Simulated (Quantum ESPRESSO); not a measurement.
Set up this calculation in Quantum ESPRESSO 7.5, as the native input.

```
Task                : single point
Functional          : PBE
Potentials or basis : SSSP 1.3 efficiency PBE
Cutoff              : 816 eV
Density cutoff      : 5987 eV
k mesh              : 7 × 7 × 6
Occupations         : fermi-dirac, width 0.05 eV
Spin                : no spin polarisation
Mixing beta         : 0.5
Most SCF iterations : 120
SCF threshold       : 6e-10 Ry
```

Sb2Au:

```
Sb Au
1.0
    -0.01712    3.59227    3.30303
     3.20284    0.07891    3.20700
     3.47014    3.76355   -0.18840
Sb Au
2 1
Direct
  0.24950 0.25098 0.24880
  0.74912 0.75270 0.74567
  0.00138 0.99632 0.00553
```

The input as run:

pw.in

```
&CONTROL
  calculation = 'scf'
  prefix = 'pwscf'
  outdir = './tmp'
  pseudo_dir = './pseudo'
  tprnfor = .true.
  tstress = .true.
  disk_io = 'nowf'
/
&SYSTEM
  ibrav = 0
  nat = 3
  ntyp = 2
  ecutwfc = 60
  ecutrho = 440
  nbnd = 34
  occupations = 'smearing'
  smearing = 'fd'
  degauss = 0.00367493
/
&ELECTRONS
  conv_thr = 6d-10
  electron_maxstep = 120
  mixing_beta = 0.5
/
ATOMIC_SPECIES
Sb   121.7600 sb_pbe_v1.4.uspp.F.UPF
Au   196.9666 Au_ONCV_PBE-1.0.oncvpsp.upf
CELL_PARAMETERS angstrom
  -0.0171196000    3.5922732700    3.3030250400
   3.2028366800    0.0789073800    3.2069980600
   3.4701394300    3.7635490400   -0.1883953700
ATOMIC_POSITIONS crystal
Sb     0.2494980800    0.2509848600    0.2488005800
Sb     0.7491195200    0.7526953800    0.7456669900
Au     0.0013824000    0.9963197600    0.0055324300
K_POINTS automatic
7 7 6 0 0 0
```

Potentials or basis: SSSP 1.3 efficiency PBE.

The run is started by

```console
$ OMP_NUM_THREADS=1 pw.x -in pw.in > pw.out
```

It gave:

```
Pressure               : 0.3 GPa
Largest force          : 0.131 eV/Å
Band gap on the k mesh : none (metal or under the smearing width)
```

It took 8 min on 1 thread of Intel(R) Xeon(R) Platinum 8488C (Sapphire Rapids), on a shared host, peak memory 0.71 GiB.
